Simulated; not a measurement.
# Calculated with an electronic-structure code: VPbO3, relaxation

The command:

```bash
dft run input.yaml --threads 2 --pin off --max-ram 4096MiB --backend cpu --events-out ev --progress --plain --runs-dir out
```

input.yaml:

```yaml
crystal:
  lattice:
    - [3.83342211, 0.0, 4.68672942]
    - [0.0, 3.83342211, 0.0]
    - [3.83342211, 0.0, -4.68672942]
  symmetry: { detect: false, time_reversal: true }
  atoms:
    - { symbol: Pb, position: [0.0, 0.0, 0.0] }
    - { symbol: Pb, position: [0.5, 0.0, 0.5] }
    - { symbol: V, position: [0.03385, 0.5, 0.46615], spin: 2.0 }
    - { symbol: V, position: [0.53385, 0.5, 0.96615], spin: 2.0 }
    - { symbol: O, position: [0.35435, 0.5, 0.14565] }
    - { symbol: O, position: [0.85435, 0.5, 0.64565] }
    - { symbol: O, position: [0.09595, 0.0, 0.40405] }
    - { symbol: O, position: [0.59595, 0.0, 0.90405] }
    - { symbol: O, position: [0.34595, 0.5, 0.65405] }
    - { symbol: O, position: [0.84595, 0.5, 0.15405] }
kpoints:
  mp_grid: { grid: [3, 5, 3], shift: [0, 0, 0] }
magnetization:
  spin_polarized: true
scf:
  occupations: { method: fermi_dirac }
  lower_state_search: "off"
hamiltonian:
  pseudopotentials: { kind: paw }
  xc: pbe
  hubbard:
    projectors: all-electron-ortho-atomic
    sites: [{ species: V, l: d, u_eff: 1.29 }]
basis:
  ecutwfc: 420
  fft_grid_basis: typed
relax:
  max_steps: 60
  cell: { p_target: 0.0 }
output:
  forces: true
  stress: true
  eigenvalues: true
  bader: false
  populations: true
  elf: true
  write_potential: true
  volumetric_format: npy
  dos:
    e_range: [-12, 8]
    de: 0.05
    projected: { site_lists: { O: [O], Pb: [Pb], V: [V] } }
checkpoint:
  read: saved_state
```

Origin of the cell: a database entry, scaled a little.

The smearing width isn't typed, so it takes its default of 0.1 eV.

The saved state is a converged single point of the same cell, with its larger moments on V3 down, V4 up.

The program first moved the atoms by about 0.01 Å at random, to leave a saddle point that the symmetry would hold.

Steps («new basis» is an SCF on plane waves selected anew at the same cell):

| step | ΔF (meV/atom) | max force component (eV/Å) | P (GPa) | volume (Å³) | SCF iterations | step was |
| --- | --- | --- | --- | --- | --- | --- |
| 1 | 0.0 | 1.069 | 0.54 | 137.74 | 10 | accepted |
| 2 | -4.4 | 0.735 | -1.86 | 144.71 | 10 | accepted |
| 3 | -7.8 | 0.173 | -0.14 | 142.10 | 9 | accepted |
| 4 | -8.3 | 0.096 | 0.14 | 142.33 | 7 | accepted |
| 5 | -8.3 | 0.057 | 0.09 | 143.38 | 8 | accepted |
| 6 | -8.3 | 0.020 | 0.00 | 143.42 | 6 | rejected |
| 7 | -8.3 | 0.004 | 0.00 | 143.43 | 11 | accepted |
| 8 | -11.5 | 0.003 | 0.34 | 143.43 | 8 | new basis |
| 9 | -11.5 | 0.026 | 0.22 | 144.86 | 7 | accepted |
| 10 | -11.3 | 0.019 | 0.00 | 145.43 | 7 | accepted |
| 11 | -11.3 | 0.012 | -0.01 | 145.35 | 8 | accepted |
| 12 | -11.3 | 0.006 | 0.00 | 145.38 | 8 | accepted |
| 13 | -12.0 | 0.007 | 0.03 | 145.38 | 8 | new basis |
| 14 | -12.0 | 0.003 | 0.03 | 145.65 | 7 | accepted |
| 15 | -12.1 | 0.003 | 0.03 | 145.65 | 7 | new basis |

Before:

Space group P4mm (No. 99); the run's cell has a = 6.055 Å, b = 3.833 Å, c = 6.055 Å, α = 90.00°, β = 101.44°, γ = 90.00°. Shortest distances: O–V 1.68 Å, O–Pb 2.40 Å, O–O 2.71 Å, Pb–V 3.38 Å.

The relaxed structure.

Space group Pmm2 (No. 25); the run's cell has a = 6.302 Å, b = 3.810 Å, c = 6.302 Å, α = 90.00°, β = 105.72°, γ = 90.00°. Shortest distances: O–V 1.65 Å, O–Pb 2.40 Å, O–O 2.69 Å, Pb–V 3.42 Å.

```xyz
10
Lattice="3.8050 0.0000 5.0235 0.0000 3.8100 0.0000 3.8051 0.0000 -5.0235" Properties=species:S:1:pos:R:3 pbc="T T T"
Pb   -0.0010    0.0035   -0.0848
Pb    3.8043    0.0035   -0.0844
V     1.9017    1.9087   -2.1899
V     5.7067    1.9086   -2.1899
O     1.9015    1.9087    1.1842
O     5.7068    1.9088    1.1839
O     1.9017    0.0037   -1.5518
O     5.7066    0.0034   -1.5522
O     3.8042    1.9085   -1.5625
O     3.8043    1.9085    3.4607
```

```yaml
Free_energy_lowered_by: 12.1 meV/atom
Volume_change: 5.74 %
Final_pressure: 0.03 GPa
Relaxation_steps_listed: 15
Site_moments_at_the_end_small_spheres_which_read_low: V3 -0.7, V4 +0.7 μB
Total_moment: 0.00 μB
```

Caveats: a starting moment was lost; no spin-orbit coupling, though heavy elements are present; the displaced walk ended near the symmetry of the start; the magnetic state was chosen at the start cell and may not be the lowest after relaxing; the program displaced the start to leave a saddle point.

Time: 4.6 min on 2 threads of Intel(R) Xeon(R) Platinum 8488C (Sapphire Rapids), on a shared host, peak memory 0.75 GiB, from a saved density.
